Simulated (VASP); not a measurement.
# BaO2 (I4/mmm) in VASP: a series of runs

Aim: see how the results for BaO2 move with the level of theory and the settings. Levels: LAK, TPSS. Tasks: band structure.

Everything below comes from runs of VASP 6.6.1. Logs are shortened: lines on timing, memory, paths and dates and some standing lists are left out, and cuts for length are marked.

**1. The structure**

It takes space group I4/mmm (No. 139, tetragonal). Conventional cell: a = 3.802 Å, b = 3.802 Å, c = 6.779 Å, α = 90.00°, β = 90.00°, γ = 90.00°. Around Ba (site symmetry 4/mmm) lie 10 O at 2.65 to 2.79 Å. Around O (site symmetry 4mm) lie 1 O at 1.48 Å.

**2. Band structure, LAK**

Input file INCAR:

```
SYSTEM = BaO2
ALGO = Normal
EDIFF = 1E-6
ENCUT = 520
ISIF = 2
ISMEAR = -1
LASPH = .TRUE.
LCHARG = .FALSE.
LMIXTAU = .TRUE.
LREAL = .FALSE.
LWAVE = .FALSE.
METAGGA = LAK
NBANDS = 18
NELM = 100
PREC = Accurate
SIGMA = 0.05
```

Input file KPOINTS:

```
k-points
0
G
  10 10 10
  0 0 0
```

Input file POSCAR:

```
BaO2
1.0
   -1.9008000000      1.9008000000      3.3893000000
    1.9008000000     -1.9008000000      3.3893000000
    1.9008000000      1.9008000000     -3.3893000000
Ba O
1 2
Direct
    0.0000000000      0.0000000000      0.0000000000
    0.6093000000      0.6093000000      0.0000000000
    0.3907000000      0.3907000000      0.0000000000
```

Input file KPOINTS_OPT:

```
path GXYSGZS1NPY1Z,XP
10
line-mode
reciprocal
 0.0000000000  0.0000000000  0.0000000000  G
 0.0000000000  0.0000000000  0.5000000000  X

 0.0000000000  0.0000000000  0.5000000000  X
-0.1572616499  0.1572616499  0.5000000000  Y

-0.1572616499  0.1572616499  0.5000000000  Y
-0.3286308249  0.3286308249  0.3286308249  S

-0.3286308249  0.3286308249  0.3286308249  S
 0.0000000000  0.0000000000  0.0000000000  G

 0.0000000000  0.0000000000  0.0000000000  G
 0.5000000000  0.5000000000 -0.5000000000  Z

 0.5000000000  0.5000000000 -0.5000000000  Z
 0.3286308249  0.6713691751 -0.3286308249  S1

 0.3286308249  0.6713691751 -0.3286308249  S1
 0.0000000000  0.5000000000  0.0000000000  N

 0.0000000000  0.5000000000  0.0000000000  N
 0.2500000000  0.2500000000  0.2500000000  P

 0.2500000000  0.2500000000  0.2500000000  P
 0.5000000000  0.5000000000 -0.1572616499  Y1

 0.5000000000  0.5000000000 -0.1572616499  Y1
 0.5000000000  0.5000000000 -0.5000000000  Z

 0.0000000000  0.0000000000  0.5000000000  X
 0.2500000000  0.2500000000  0.2500000000  P
```

Potentials or basis: VASP PAW PBE potentials, release 64 (Ba_sv, O).

Run with:

```console
$ cat potpaw_PBE.64/Ba_sv/POTCAR potpaw_PBE.64/O/POTCAR > POTCAR
$ mpirun -np 1 vasp_std > vasp.out
```

OUTCAR:

```text
SYSTEM = BaO2
   EDIFF = 1E-6
   ENCUT = 520
   ISIF = 2
   ISMEAR = -1
   LASPH = .TRUE.
   LREAL = .FALSE.
   METAGGA = LAK
   NELM = 100
   PREC = Accurate

 ion  position               nearest neighbor table
   1  0.000  0.000  0.000-   2 2.65   3 2.65   2 2.79   2 2.79   2 2.79   3 2.79   3 2.79   3 2.79
                             2 2.79   3 2.79
   2  0.609  0.609  0.000-   3 1.48   1 2.65   1 2.79   1 2.79   1 2.79   1 2.79
   3  0.391  0.391  0.000-   2 1.48   1 2.65   1 2.79   1 2.79   1 2.79   1 2.79

  LATTYP: Found a body centered tetragonal cell.
 ALAT       =     3.8016000000
 C/A-ratio  =     1.7830913300

  Lattice vectors:

 A1 = (  -1.9008000000,   1.9008000000,   3.3893000000)
 A2 = (   1.9008000000,  -1.9008000000,   3.3893000000)
 A3 = (   1.9008000000,   1.9008000000,  -3.3893000000)

Analysis of symmetry for initial positions (statically):
=====================================================================
 Subroutine PRICEL returns:
 Original cell was already a primitive cell.

 Routine SETGRP: Setting up the symmetry group for a
 body centered tetragonal supercell.

 Subroutine GETGRP returns: Found 16 space group operations
 (whereof 16 operations were pure point group operations)
 out of a pool of 16 trial point group operations.

The static configuration has the point symmetry D_4h.

Analysis of symmetry for dynamics (positions and initial velocities):
=====================================================================
 Subroutine PRICEL returns:
 Original cell was already a primitive cell.

 Routine SETGRP: Setting up the symmetry group for a
 body centered tetragonal supercell.

 Subroutine GETGRP returns: Found 16 space group operations
 (whereof 16 operations were pure point group operations)
 out of a pool of 16 trial point group operations.

The dynamic configuration has the point symmetry D_4h.

 Subroutine INISYM returns: Found 16 space group operations
 (whereof 16 operations are pure point group operations),
 and found     1 'primitive' translations

----------------------------------------------------------------------------------------

                                     Primitive cell

  volume of cell :      48.9827

  direct lattice vectors                    reciprocal lattice vectors
    -1.900800000  1.900800000  3.389300000     0.000000000  0.263047138  0.147523087
     1.900800000 -1.900800000  3.389300000     0.263047138  0.000000000  0.147523087
     1.900800000  1.900800000 -3.389300000     0.263047138  0.263047138  0.000000000

  length of vectors
     4.325902885  4.325902885  4.325902885     0.301590547  0.301590547  0.372004830

  position of ions in fractional coordinates (direct lattice)
     0.000000000  0.000000000  0.000000000
     0.609300000  0.609300000  0.000000000
     0.390700000  0.390700000  0.000000000

  ion indices of the primitive-cell ions
   primitive index   ion index
                 1           1
                 2           2
                 3           3

----------------------------------------------------------------------------------------

 KPOINTS: k-points

Automatic generation of k-mesh.
 Grid dimensions read from file:
 generate k-points for:   10   10   10

 Generating k-lattice:

  Cartesian coordinates                     Fractional coordinates (reciprocal lattice)
     0.000000000  0.026304714  0.014752309     0.100000000  0.000000000 -0.000000000
     0.026304714  0.000000000  0.014752309     0.000000000  0.100000000 -0.000000000
     0.026304714  0.026304714  0.000000000     0.000000000  0.000000000  0.100000000

  Length of vectors
     0.030159055  0.030159055  0.037200483

  Shift w.r.t. Gamma in fractional coordinates (k-lattice)
     0.000000000  0.000000000  0.000000000

 Subroutine IBZKPT returns following result:
 ===========================================

 Found    102 irreducible k-points:

 Following reciprocal coordinates:
            Coordinates               Weight
  0.000000  0.000000  0.000000      1.000000
  0.100000  0.000000  0.000000      8.000000
  0.200000  0.000000  0.000000      8.000000
  0.300000  0.000000 -0.000000      8.000000
  0.400000 -0.000000  0.000000      8.000000
  0.500000  0.000000  0.000000      4.000000
[... 16 lines left out ...]
  0.300000  0.300000 -0.000000      8.000000
  0.400000  0.300000 -0.000000     16.000000
 [... further k-points ...]
   k-points           NKPTS =    102   k-points in BZ     NKDIM =    102   number of bands    NBANDS=     18
   number of dos      NEDOS =    301   number of ions     NIONS =      3
   total plane-waves  NPLWV =  32768
   dimension x,y,z NGX =    32 NGY =   32 NGZ =   32
   dimension x,y,z NGXF=    64 NGYF=   64 NGZF=   64
   ions per type =               1   2
   NGX,Y,Z   is equivalent  to a cutoff of  12.30, 12.30, 12.30 a.u.
   NGXF,Y,Z  is equivalent  to a cutoff of  24.60, 24.60, 24.60 a.u.
 SYSTEM =  BaO2
   PREC   = accura    normal or accurate (medium, high low for compatibility)
   ISTART =      0    job   : 0-new  1-cont  2-samecut
   ICHARG =      2    charge: 1-file 2-atom 10-const
   ISPIN  =      1    spin polarized calculation?
   LNONCOLLINEAR =      F non collinear calculations
   LSORBIT =      F    spin-orbit coupling
   LASPH  =      T    aspherical Exc in radial PAW
   ENCUT  =  520.0 eV  38.22 Ry    6.18 a.u.   8.04  8.04  8.04*2*pi/ulx,y,z
   NELM   =    100;   NELMIN=  2; NELMDL= -5     # of ELM steps
   EDIFF  = 0.1E-05   stopping-criterion for ELM
   LREAL  =      F    real-space projection
   EDIFFG = 0.1E-04   stopping-criterion for IOM
   NSW    =      0    number of steps for IOM
   IBRION =     -1    ionic relax: 0-MD 1-quasi-New 2-CG
   NFREE  =      0    steps in history (QN), initial steepest desc. (CG)
   ISIF   =      2    stress and relaxation
   ISYM   =      2    0-nonsym 1-usesym 2-fastsym
   POTIM  = 0.5000    time-step for ionic-motion
   TEBEG  =    0.0;   TEEND  =   0.0 temperature during run
   PSTRESS=    0.0 pullay stress
   NELECT =      22.0000    total number of electrons
   NUPDOWN=      -1.0000    fix difference up-down
   EMIN   =  10.00;   EMAX   =-10.00  energy-range for DOS
   EFERMI =   0.00;   METHOD = LEGACY
   ISMEAR =    -1;   SIGMA  =   0.05  broadening in eV -4-tet -1-fermi 0-gaus
   EFERMI_NEDOS =   21; number of points for ismear=-14 and -15
   IALGO  =     38    algorithm
   IMIX   =      4    mixing-type and parameters
     AMIX     =   0.40;   BMIX     =  1.00
     AMIX_MAG =   1.60;   BMIX_MAG =  1.00
  volume/ion in A,a.u.               =      16.33       110.18
  Fermi-wavevector in a.u.,A,eV,Ry     =   1.253723  2.369192 21.385913  1.571820
  Thomas-Fermi vector in A             =   2.387562
   LORBIT       =      0    0 simple, 1 ext, 2 COOP (PROOUT), +10 PAW based schemes
   METAGGA = LAK    functional components
   LHFCALC =     F    Hartree Fock is set to
   AEXX    =    0.0000 exact exchange contribution
   IVDW    =     0    specifies the selected vdW correction
   LEPSILON=     F    determine dielectric tensor
   LRPA    =     F    only Hartree local field effects (RPA)
 non-spin polarized calculation
  energy-cutoff  :      520.00
  volume of cell :       48.98
 maximum number of plane-waves:      1331
   NGX = 17   NGY = 17   NGZ = 17

 number of electron      21.9999997 magnetization

 Free energy of the ion-electron system (eV)
  ---------------------------------------------------
  ext. energy  EPLUGINS =         0.00000000
  ---------------------------------------------------
  free energy    TOTEN  =        21.47543435 eV

  energy without entropy =       21.47543435  energy(sigma->0) =       21.47543435

 E-fermi :   3.4889     XC(G=0): -10.4074

 val. band max:        2.3293861883   @ k =   0.5000   0.5000   0.5000
 cond. band min:       5.0243691907   @ k =   0.5000   0.5000   0.5000
 fundamental gap:      2.6949830024
 Fermi energy:         3.4889174661

 k-point     1 :       0.0000    0.0000    0.0000
  band No.  band energies     occupation
      1     -24.7152      2.00000
      2     -19.7094      2.00000
      3     -13.2978      2.00000
      4      -8.9252      2.00000
      5      -8.9037      2.00000
      6      -8.9037      2.00000
[... 10 lines left out ...]
     17      10.9189      0.00000
     18      10.9190      0.00000

 k-point     2 :       0.1000    0.0000    0.0000
  band No.  band energies     occupation
      1     -24.6859      2.00000
      2     -19.7486      2.00000
      3     -13.3132      2.00000
      4      -8.9779      2.00000
      5      -8.9355      2.00000
      6      -8.8871      2.00000
[... 10 lines left out ...]
     17      10.8676      0.00000
     18      10.8920      0.00000

 k-point     3 :       0.2000    0.0000    0.0000
  band No.  band energies     occupation
      1     -24.6068      2.00000
      2     -19.8538      2.00000
      3     -13.3536      2.00000
      4      -9.1079      2.00000
      5      -9.0152      2.00000
      6      -8.8420      2.00000
[... 10 lines left out ...]
     17      11.3521      0.00000
     18      11.5646      0.00000

 k-point     4 :       0.3000    0.0000   -0.0000
  band No.  band energies     occupation
      1     -24.5038      2.00000
      2     -19.9894      2.00000
      3     -13.4030      2.00000
      4      -9.2549      2.00000
      5      -9.1080      2.00000
      6      -8.7832      2.00000
[... 375 lines left out ...]
      4      -9.2405      2.00000
      5      -8.8984      2.00000
      6      -8.8595      2.00000
[... 10 lines left out ...]
     17      10.8101      0.00000
     18      11.9989      0.00000

 k-point    23 :       0.3000    0.3000   -0.0000
  band No.  band energies     occupation
      1     -24.3515      2.00000
      2     -20.0660      2.00000
      3     -13.5432      2.00000
      4      -9.7621      2.00000
      5      -9.2219      2.00000
      6      -9.1659      2.00000
[... 10 lines left out ...]
     17      12.8936      0.00000
     18      14.7704      0.00000

 k-point    24 :       0.4000    0.3000   -0.0000
  band No.  band energies     occupation
      1     -24.3142      2.00000
      2     -20.0708      2.00000
      3     -13.5823      2.00000
      4      -9.8847      2.00000
      5      -9.3928      2.00000
      6      -9.0534      2.00000
[... 10 lines left out ...]
     17      12.9504      0.00000
     18      15.0891      0.00000

 [... further k-points ...]

------------------------ aborting loop because EDIFF is reached ----------------------------------------

  FORCE on cell =-STRESS in cart. coord.  units (eV):
  Direction    XX          YY          ZZ          XY          YZ          ZX
  --------------------------------------------------------------------------------------
  -------------------------------------------------------------------------------------
  Total        1.7230081      1.7230081      2.3733341      0.0000000      0.0000000      0.0000000
  in kB       56.3579326     56.3579326     77.6294683      0.0000000      0.0000000      0.0000000
  external PRESSURE =      63.4484445 kB  Pullay stress =       0.0000000 kB

 VOLUME and BASIS-vectors are now :
 -----------------------------------------------------------------------------
  energy-cutoff  :      520.00
  volume of cell :       48.98
      direct lattice vectors                 reciprocal lattice vectors
    -1.900800000  1.900800000  3.389300000     0.000000000  0.263047138  0.147523087
     1.900800000 -1.900800000  3.389300000     0.263047138  0.000000000  0.147523087
     1.900800000  1.900800000 -3.389300000     0.263047138  0.263047138  0.000000000

 POSITION                                       TOTAL-FORCE (eV/Angst)
 -----------------------------------------------------------------------------------
      0.00000      0.00000      0.00000        -0.000000     -0.000000     -0.000000
      0.00000      0.00000      4.13020        -0.000000     -0.000000      0.342560
      0.00000      0.00000      2.64840         0.000000      0.000000     -0.342560
 -----------------------------------------------------------------------------------
    total drift:                                0.000000      0.000000     -0.000000

  FREE ENERGIE OF THE ION-ELECTRON SYSTEM (eV)
  ---------------------------------------------------
  free  energy   TOTEN  =        21.4754343548 eV

  energy  without entropy=       21.4754343548  energy(sigma->0) =       21.47543435
```

Wall time 3.1 min (1 thread of Intel Xeon 6975P-C (Granite Rapids), shared host); peak memory 0.28 GiB.

What came out:

```
Free energy             : 21.4754 eV
Pressure                : 6.3 GPa
Largest force           : 0.343 eV/Å
Band gap on the k mesh  : 2.69 eV, direct
Band gap along the path : 2.69 eV, direct
```

Forces in eV/Å, atoms in the order of the input:
```
Ba   0.000  0.000  0.000
O    0.000  0.000  0.343
O    0.000  0.000 -0.343
```

Levels at the corners of the path, in eV from the valence-band top:
| point | band 8 | band 9 | band 10 | band 11 | band 12 | band 13 | band 14 | band 15 |
| --- | --- | --- | --- | --- | --- | --- | --- | --- |
| Γ | -3.59 | -3.59 | -1.15 | -1.15 | 3.88 | 5.63 | 6.26 | 8.23 |
| X | -3.30 | -3.23 | -2.23 | -0.24 | 5.94 | 7.02 | 7.55 | 8.65 |
| X | -3.30 | -3.23 | -2.23 | -0.24 | 5.94 | 7.02 | 7.55 | 8.65 |
| Y | -4.09 | -3.39 | -1.51 | -0.18 | 5.76 | 6.68 | 7.44 | 8.37 |
| Y | -4.09 | -3.39 | -1.51 | -0.18 | 5.76 | 6.68 | 7.44 | 8.37 |
| S | -4.47 | -4.38 | -0.27 | -0.17 | 5.10 | 5.44 | 6.46 | 8.41 |
| S | -4.47 | -4.38 | -0.27 | -0.17 | 5.10 | 5.44 | 6.46 | 8.41 |
| Γ | -3.59 | -3.59 | -1.15 | -1.15 | 3.88 | 5.63 | 6.26 | 8.23 |
| Γ | -3.59 | -3.59 | -1.15 | -1.15 | 3.88 | 5.63 | 6.26 | 8.23 |
| Z | -3.58 | -3.58 | 0.00 | 0.00 | 2.69 | 5.36 | 6.89 | 9.00 |
| Z | -3.58 | -3.58 | 0.00 | 0.00 | 2.69 | 5.36 | 6.89 | 9.00 |
| S1 | -4.47 | -4.38 | -0.27 | -0.17 | 5.10 | 5.44 | 6.46 | 8.41 |
| S1 | -4.47 | -4.38 | -0.27 | -0.17 | 5.10 | 5.44 | 6.46 | 8.41 |
| N | -4.78 | -4.66 | -0.44 | -0.33 | 3.95 | 5.68 | 6.68 | 7.90 |
| N | -4.78 | -4.66 | -0.44 | -0.33 | 3.95 | 5.68 | 6.68 | 7.90 |
| P | -3.35 | -3.35 | -1.16 | -1.16 | 4.41 | 7.20 | 7.20 | 7.58 |
| P | -3.35 | -3.35 | -1.16 | -1.16 | 4.41 | 7.20 | 7.20 | 7.58 |
| Y1 | -4.09 | -3.39 | -1.51 | -0.18 | 5.76 | 6.68 | 7.44 | 8.37 |
| Y1 | -4.09 | -3.39 | -1.51 | -0.18 | 5.76 | 6.68 | 7.44 | 8.37 |
| Z | -3.58 | -3.58 | 0.00 | 0.00 | 2.69 | 5.36 | 6.89 | 9.00 |
| X | -3.30 | -3.23 | -2.23 | -0.24 | 5.94 | 7.02 | 7.55 | 8.65 |
| P | -3.35 | -3.35 | -1.16 | -1.16 | 4.41 | 7.20 | 7.20 | 7.58 |

Caveat: the PAW data sets were made with another functional, which shifts forces and pressure a little; spin-orbit coupling is left out, which moves the levels of the heavy elements.

**3. Band structure, TPSS**

Input file INCAR:

```
SYSTEM = BaO2
PREC = Accurate ; ENCUT = 520
EDIFF = 1E-7 ; ISMEAR = -1
SIGMA = 0.05 ; LREAL = .False.
LASPH = .True. ; NELM = 60
ALGO = Normal ; ISIF = 2
LWAVE = .False. ; LCHARG = .False.
METAGGA = TPSS ; LMIXTAU = .True.
NBANDS = 18
```

Input file KPOINTS:

```
Automatic mesh
0
Gamma
  10 10 10
  0 0 0
```

POSCAR is that of step 2.

Edit KPOINTS_OPT of step 2 so:

```diff
@@ -1,3 +1,3 @@
 path GXYSGZS1NPY1Z,XP
-10
+15
 line-mode
```

Potentials or basis: VASP PAW PBE potentials, release 64 (Ba_sv, O).

Run with:

```console
$ cat potpaw_PBE.64/Ba_sv/POTCAR potpaw_PBE.64/O/POTCAR > POTCAR
$ mpirun -np 1 vasp_std > vasp.out
```

It took 4.3 min on 1 thread of Intel Xeon 6975P-C (Granite Rapids), shared host; peak memory 0.28 GiB.

The run converged. Its results:

```
Free energy             : -29.5136 eV
Pressure                : 4.0 GPa
Largest force           : 0.637 eV/Å
Band gap on the k mesh  : 2.26 eV, direct
Band gap along the path : 2.26 eV, direct
```

Forces on the atoms (eV/Å):
```
Ba   0.000  0.000  0.000
O    0.000  0.000  0.637
O    0.000  0.000 -0.637
```

Stress tensor (GPa, compression positive):
```
2.60 0.00 0.00
0.00 2.60 0.00
0.00 0.00 6.82
```

Levels at the corners of the path, in eV from the valence-band top:
```csv
point,band 7,band 8,band 9,band 10,band 11,band 12,band 13,band 14,band 15,band 16
Γ,-6.17,-3.51,-3.51,-1.18,-1.18,3.46,4.85,5.57,7.54,7.55
X,-5.57,-3.23,-3.15,-2.31,-0.24,5.27,6.54,6.83,8.20,9.31
X,-5.57,-3.23,-3.15,-2.31,-0.24,5.27,6.54,6.83,8.20,9.31
Y,-5.48,-4.05,-3.32,-1.57,-0.18,5.12,6.19,6.95,7.66,8.29
Y,-5.48,-4.05,-3.32,-1.57,-0.18,5.12,6.19,6.95,7.66,8.29
S,-5.41,-4.44,-4.34,-0.28,-0.17,4.67,4.83,5.92,7.93,7.94
S,-5.41,-4.44,-4.34,-0.28,-0.17,4.67,4.83,5.92,7.93,7.94
Γ,-6.17,-3.51,-3.51,-1.18,-1.18,3.46,4.85,5.57,7.54,7.55
Γ,-6.17,-3.51,-3.51,-1.18,-1.18,3.46,4.85,5.57,7.54,7.55
Z,-5.17,-3.50,-3.50,0.00,0.00,2.26,4.72,6.17,8.28,8.90
Z,-5.17,-3.50,-3.50,0.00,0.00,2.26,4.72,6.17,8.28,8.90
S1,-5.41,-4.44,-4.34,-0.28,-0.17,4.67,4.83,5.92,7.93,7.94
S1,-5.41,-4.44,-4.34,-0.28,-0.17,4.67,4.83,5.92,7.93,7.94
N,-4.77,-4.77,-4.64,-0.45,-0.33,3.36,5.19,6.22,7.43,9.38
N,-4.77,-4.77,-4.64,-0.45,-0.33,3.36,5.19,6.22,7.43,9.38
P,-4.74,-3.28,-3.28,-1.20,-1.20,3.80,6.71,6.71,6.86,10.27
P,-4.74,-3.28,-3.28,-1.20,-1.20,3.80,6.71,6.71,6.86,10.27
Y1,-5.48,-4.05,-3.32,-1.57,-0.18,5.12,6.19,6.95,7.66,8.29
Y1,-5.48,-4.05,-3.32,-1.57,-0.18,5.12,6.19,6.95,7.66,8.29
Z,-5.17,-3.50,-3.50,0.00,0.00,2.26,4.72,6.17,8.28,8.90
X,-5.57,-3.23,-3.15,-2.31,-0.24,5.27,6.54,6.83,8.20,9.31
P,-4.74,-3.28,-3.28,-1.20,-1.20,3.80,6.71,6.71,6.86,10.27
```

Caveat: the PAW data sets were made with another functional, which shifts forces and pressure a little; spin-orbit coupling is left out, which moves the levels of the heavy elements. TPSS opens gaps a little over a GGA but as a rule still falls short of measured ones.
